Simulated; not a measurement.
Write the native input for the program that does the following.

```yaml
Task: band structure
Functional: r2SCAN
Potentials_or_basis: all-electron LAPW, scalar-relativistic
Cutoff: 239 eV (chosen from the basis error)
Basis_error_allowed: 0.002 eV/atom
k_mesh: 9 × 9 × 2
Occupations: fermi-dirac, width 0.05 eV
Spin: no spin polarisation
```

The system is Te2Mo, a slab with vacuum.

```
Te Mo
1.0
     3.56023    0.00000    0.00000
    -1.78012    3.08325    0.00000
     0.00000    0.00000   17.52406
Te Mo
2 1
Direct
  0.33333 0.66667 0.10214
  0.33333 0.66667 0.89786
  0.00000 0.00000 0.00000
```

One way to write it, as run:

input.yaml

```yaml
crystal:
  lattice:
    - [3.560232814, 0.0, 0.0]
    - [-1.780116407, 3.0832520603, 0.0]
    - [0.0, 0.0, 17.52405782]
  atoms:
    - { symbol: Te, position: [0.3333333333, 0.6666666667, 0.10214455] }
    - { symbol: Te, position: [0.3333333333, 0.6666666667, 0.89785545] }
    - { symbol: Mo, position: [0.0, 0.0, 0.0] }
kpoints:
  mp_grid: { grid: [9, 9, 2] }
  band_path:
    path:
      - [0.0, 0.0, 0.0]
      - [0.5, 0.0, 0.0]
      - [0.3333333333, 0.3333333333, 0.0]
      - [0.0, 0.0, 0.0]
      - [0.0, 0.0, 0.5]
      - [0.5, 0.0, 0.5]
      - [0.3333333333, 0.3333333333, 0.5]
      - [0.0, 0.0, 0.5]
    npoints: 10
scf:
  occupations: { method: fermi_dirac, width: 0.05 }
hamiltonian:
  xc: r2scan
  pseudopotentials: { kind: all_electron, lapw: { basis_error: 0.002 } }
output:
  forces: true
  stress: true
  eigenvalues: true
```

Potentials or basis: all-electron LAPW, scalar-relativistic.

Run with:

```console
$ dft run input.yaml --threads 2 --pin off --max-ram 8192MiB --backend cpu --events-out ev --progress --plain --runs-dir out
```

Results of the run:

| Quantity | Value |
| --- | --- |
| Largest force | 0.007 eV/Å |
| Band gap on the k mesh | 1.12 eV, direct |
| Band gap along the path | 1.12 eV, direct |

Caveat: spin-orbit coupling is left out, which moves the levels of the heavy elements.

It took 59 s on 2 threads of Intel(R) Xeon(R) Platinum 8259CL CPU @ 2.50GHz (Skylake/Cascade Lake), with other jobs on the host, peak memory 0.65 GiB.
